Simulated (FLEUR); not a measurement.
A run of FLEUR MaX-R8.1 (later development tree) is set up as follows.

File inp.xml:

```xml
<?xml version="1.0" encoding="UTF-8" standalone="no"?>
<fleurInput fleurInputVersion="0.39">
   <comment>
      BaF2                                                                                                
   </comment>
   <calculationSetup>
      <cutoffs Kmax="4.1" Gmax="12.7" GmaxXC="12.7" numbands="0"/>
      <scfLoop itmax="60" minDistance="0.00001" maxIterBroyd="15" imix="Anderson" alpha="0.05" precondParam="0.0" spinf="2.0" sdNocoIR="T"/>
      <coreElectrons ctail="T" frcor="F" kcrel="0" coretail_lmax="0"/>
      <xcFunctional name="PBEs" relativisticCorrections="F"/>
      <magnetism jspins="1"/>
      <soc l_soc="F" theta="0.0" phi="0.0" spav="F"/>
      <expertModes spex="0" secvar="F"/>
      <geometryOptimization l_f="T" forcealpha="1.0" forcemix="BFGS" epsdisp="0.0005" epsforce="0.0002"/>
      <ldaU l_linMix="F" mixParam="0.05" spinf="1.0"/>
   </calculationSetup>
   <cell>
      <bzIntegration valenceElectrons="68.0" mode="hist" fermiSmearingEnergy="0.00183747">
         <kPointListSelection listName="default-1"/>
         <!-- k-points included here -->
         <xi:include xmlns:xi="http://www.w3.org/2001/XInclude" href="kpts.xml"> </xi:include>
      </bzIntegration>
      <!-- symmetry operations included here -->
      <xi:include xmlns:xi="http://www.w3.org/2001/XInclude" href="sym.xml"> </xi:include>
      <bulkLattice scale="1.0">
         <bravaisMatrix>
            <row-1>    8.4194677588939673     0.0000000000000000     0.0000000000000000</row-1>
            <row-2>   -4.2097338794469836     7.2914729656690653     0.0000000000000000</row-2>
            <row-3>    0.0000000000000000     0.0000000000000000    11.7478037070170807</row-3>
         </bravaisMatrix>
      </bulkLattice>
   </cell>
   <atomSpecies>
      <species name="Barium (Ba)" element="Ba" atomicNumber="56">
         <mtSphere radius="2.41" gridPoints="819" logIncrement="0.016"/>
         <atomicCutoffs lmax="10" lnonsphr="10"/>
         <electronConfig flipSpins="F">
            <coreConfig>(1s1/2) (2s1/2) (2p1/2) (2p3/2) (3s1/2) (3p1/2) (3p3/2) (4s1/2) (3d3/2) (3d5/2) (4p1/2) (4p3/2)</coreConfig>
            <valenceConfig>(5s1/2) (4d3/2) (4d5/2) (5p1/2) (5p3/2) (6s1/2)</valenceConfig>
         </electronConfig>
         <energyParameters s="6" p="5" d="4" f="4"/>
         <lo type="SCLO" l="0" n="5" eDeriv="0"/>
         <lo type="HELO" l="1" n="6" eDeriv="0"/>
         <lo type="HELO" l="1" n="6" eDeriv="1"/>
         <lo type="HELO" l="2" n="5" eDeriv="0"/>
         <lo type="HELO" l="2" n="5" eDeriv="1"/>
         <lo type="SCLO" l="3" n="4" eDeriv="2"/>
      </species>
      <species name="Fluorine (F)" element="F" atomicNumber="9">
         <mtSphere radius="1.96" gridPoints="669" logIncrement="0.016"/>
         <atomicCutoffs lmax="8" lnonsphr="8"/>
         <electronConfig flipSpins="F">
            <coreConfig>(1s1/2)</coreConfig>
            <valenceConfig>(2s1/2) (2p1/2) (2p3/2)</valenceConfig>
            <stateOccupation state="(2p1/2)" spinUp="0.833333" spinDown="0.833333"/>
            <stateOccupation state="(2p3/2)" spinUp="1.666667" spinDown="1.666667"/>
         </electronConfig>
         <energyParameters s="2" p="2" d="3" f="4"/>
         <lo type="SCLO" l="0" n="2" eDeriv="2"/>
         <lo type="SCLO" l="1" n="2" eDeriv="2"/>
         <lo type="SCLO" l="2" n="3" eDeriv="2"/>
      </species>
   </atomSpecies>
   <atomGroups>
      <atomGroup species="Barium (Ba)">
         <relPos label="                   1">-1.000/3.000 1.000/3.000 -1.000/4.000</relPos>
         <relPos label="                   2">1.000/3.000 -1.000/3.000 1.000/4.000</relPos>
         <force calculate="T" relaxXYZ="TTT"/>
      </atomGroup>
      <atomGroup species="Fluorine (F)">
         <relPos label="                   3">1.000/3.000 -1.000/3.000 -1.000/4.000</relPos>
         <relPos label="                   4">-1.000/3.000 1.000/3.000 1.000/4.000</relPos>
         <force calculate="T" relaxXYZ="TTT"/>
      </atomGroup>
      <atomGroup species="Fluorine (F)">
         <relPos label="                   5">.0000000000 .0000000000 .0000000000</relPos>
         <relPos label="                   6">.0000000000 .0000000000 1.000/2.000</relPos>
         <force calculate="T" relaxXYZ="TTT"/>
      </atomGroup>
   </atomGroups>
   <output dos="F" band="F" slice="F">
      <checks vchk="F" cdinf="F"/>
      <bandDOS minEnergy="-.5*Htr" maxEnergy="0.5*Htr" sigma="0.015" storeEVData="T"/>
      <vacuumDOS vacdos="F" integ="F" star="F" nstars="0" locx1="0.0" locy1="0.0" locx2="0.0" locy2="0.0" nstm="0" tworkf="0.0"/>
      <unfoldingBand unfoldBand="F" supercellX="1" supercellY="1" supercellZ="1"/>
      <plotting iplot="0" polar="F">
         <plot TwoD="T" vec1="  1.0  0.0  0.0" vec2="  0.0  1.0  0.0" vec3="  0.0  0.0  1.0" zero="  0.0  0.0  0.0" file="plot"/>
      </plotting>
      <chargeDensitySlicing numkpt="0" minEigenval="0.0" maxEigenval="0.0" nnne="0" pallst="F"/>
      <specialOutput eonly="F"/>
      <moessbauerParams electricFieldGradient="T" isomerShift="T" coreHyperfine="T" valenceHyperfine="T"/>
      <magneticCircularDichroism mcd="F" energyLo="-10.0" energyUp="0.0"/>
   </output>
  <!-- We include the file relax.xml here to enable relaxations (see documentation) -->
  <xi:include xmlns:xi="http://www.w3.org/2001/XInclude" href="relax.xml"> <xi:fallback/> </xi:include>
</fleurInput>
```

The input crystal.txt:

```
BaF2
&input cartesian=F /
4.4553904660  0.0000000000  0.0000000000
-2.2276952330  3.8584813274  0.0000000000
0.0000000000  0.0000000000  6.2166700000
1.8897261246
1.0 1.0 1.0

6
56 0.6666666666  0.3333333332  0.7500000000
56 0.3333333332  0.6666666666  0.2500000000
9 0.3333333332  0.6666666666  0.7500000000
9 0.6666666666  0.3333333332  0.2500000000
9 -0.0000000001  -0.0000000001  0.0000000000
9 -0.0000000001  -0.0000000001  0.5000000000

&kpt div1=7 div2=7 div3=5 gamma=T /
```

Potentials or basis: all-electron, FLAPW.

The run is started by

```sh
$ inpgen -f crystal.txt -profile fastHighL
$ # inp.xml edited to the form shown
$ mpirun -n 4 fleur_MPI -pe_per_kpt 1
```

Question: Predict the band gap on the k mesh.

Answer: 5.79 eV, direct.

Core levels (eV from the Fermi level):
| atom | levels |
| --- | --- |
| 1 Ba | 1s1/2 -37203.0, 2s1/2 -5870.3, 2p1/2 -5529.7, 2p3/2 -5148.2, 3s1/2 -1231.2, 3p1/2 -1088.3, 3p3/2 -1014.5, 4s1/2 -233.5, 3d3/2 -763.5, 3d5/2 -747.8, 4p1/2 -181.5, 4p3/2 -166.1 |
| 2 Ba | 1s1/2 -37203.0, 2s1/2 -5870.3, 2p1/2 -5529.7, 2p3/2 -5148.2, 3s1/2 -1231.2, 3p1/2 -1088.3, 3p3/2 -1014.5, 4s1/2 -233.5, 3d3/2 -763.5, 3d5/2 -747.8, 4p1/2 -181.5, 4p3/2 -166.1 |
| 3 F | 1s1/2 -649.8 |
| 4 F | 1s1/2 -649.8 |
| 5 F | 1s1/2 -648.9 |
| 6 F | 1s1/2 -648.9 |

Caveat: spin-orbit coupling is left out, which moves the levels of the heavy elements; an odd mesh through Γ misses points on the zone boundary, where band edges often lie.

Run time: the PBEsol single point behind this (6 atoms in its input) needed 67 s on 4 MPI ranks of Intel Xeon Platinum 8488C (Sapphire Rapids). Command: `inpgen -f crystal.txt -profile fastHighL; mpirun -n 4 fleur_MPI -pe_per_kpt 1`. The host was shared with other jobs.
